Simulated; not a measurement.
A sublattice moved along a line in LiPb

These are results of DFT PBEsol, scalar-relativistic, plane waves, PAW, not measurements. Cutoff 420 eV, Γ-centred 14×14×14 k-points, Gaussian smearing of 0.15 eV. Spin–orbit coupling is left out, which can shift energies with elements as heavy as these. No spin polarisation. Energies are free energies at this smearing, counted from the undisturbed cell; pressure is positive in compression.

Reference structure (as given, not relaxed at this level; it stands at -0.3 GPa, and it needn't be the usual structure):

```yaml
crystal:
  lattice:
    - [3.52200, 0.00000, 0.00000]
    - [0.00000, 3.52200, 0.00000]
    - [0.00000, 0.00000, 3.52200]
  atoms:
    - { symbol: Li, position: [0.50000, 0.50000, 0.50000] }
    - { symbol: Pb, position: [0.00000, 0.00000, 0.00000] }
```

Every Pb atom is moved by x along the Cartesian unit vector (0.577, 0.577, 0.577); the cell and all other atoms stay fixed. The cell is metallic on the mesh throughout.

| x (Å) | ΔE (meV/cell) | force along x on the moved atoms (eV/Å) | pressure (GPa) |
| --- | --- | --- | --- |
| -0.5000 | 232.3 | 1.07 | 1.3 |
| -0.2500 | 51.6 | 0.43 | 0.1 |
| 0.0000 | 0.0 | 0.00 | -0.3 |
| 0.0625 | 3.1 | -0.10 | -0.3 |
| 0.1250 | 12.5 | -0.20 | -0.2 |
| 0.1875 | 28.6 | -0.31 | -0.1 |
| 0.3125 | 82.5 | -0.56 | 0.3 |
| 0.3750 | 122.0 | -0.71 | 0.6 |
| 0.4375 | 171.5 | -0.88 | 0.9 |

By symmetry 0.5000 repeats -0.5000, -0.3750 repeats 0.3750, 0.2500 repeats -0.2500, -0.1250 repeats 0.1250 in energy, with the opposite slope along the path.

Cost: 9 of the runs behind this (PBEsol single point; inputs of 2 atoms) took 3.7 to 15 s of wall time each (median 15 s), on one thread of Arm Neoverse V1. Launch command: `dft run input.yaml --threads 1 --pin off --max-ram 2560MiB --backend cpu --events-out ev --progress --plain --runs-dir out`. The hosts were shared with other jobs. The program was a development build.
